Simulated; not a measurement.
# InP: the effect of functional

The system is InP.

```xyz
2
Lattice="0.0000 2.9691 2.9691 2.9691 0.0000 2.9691 2.9691 2.9691 0.0000" Properties=species:S:1:pos:R:3 pbc="T T T"
In    0.0000    0.0000    0.0000
P     4.4536    4.4536    4.4536
```

The cell isn't the ideal one: volume scaled by 1.04.

Alike in all runs:

* Program: an electronic-structure code
* Task: single point
* Potentials or basis: all-electron LAPW, scalar-relativistic
* Basis error allowed: 0.001 eV/atom
* k mesh: 8 × 8 × 8
* Occupations: fermi-dirac, width 0.05 eV
* Spin: no spin polarisation

```csv
functional,cutoff,gap on the mesh (eV),pressure (GPa)
LDA,237 eV (chosen from the basis error),0.27,-3.5
PBEsol,236 eV (chosen from the basis error),?,?
r2SCAN,236 eV (chosen from the basis error),0.94,-1.0
```

**Question.** What does the run with functional PBEsol give?

**Answer.** gap on the mesh 0.40 eV; pressure -1.9 GPa.

Caveats: spin-orbit coupling is left out, which moves the levels of the heavy elements.

Wall times with 2 atoms in the input: LDA single point, 17 s; PBEsol single point, 18 s; r2SCAN single point, 22 s. They ran on one thread of Arm Neoverse N1. Each time covers all that its run computed. The hosts were shared with other jobs. The program was a development build.
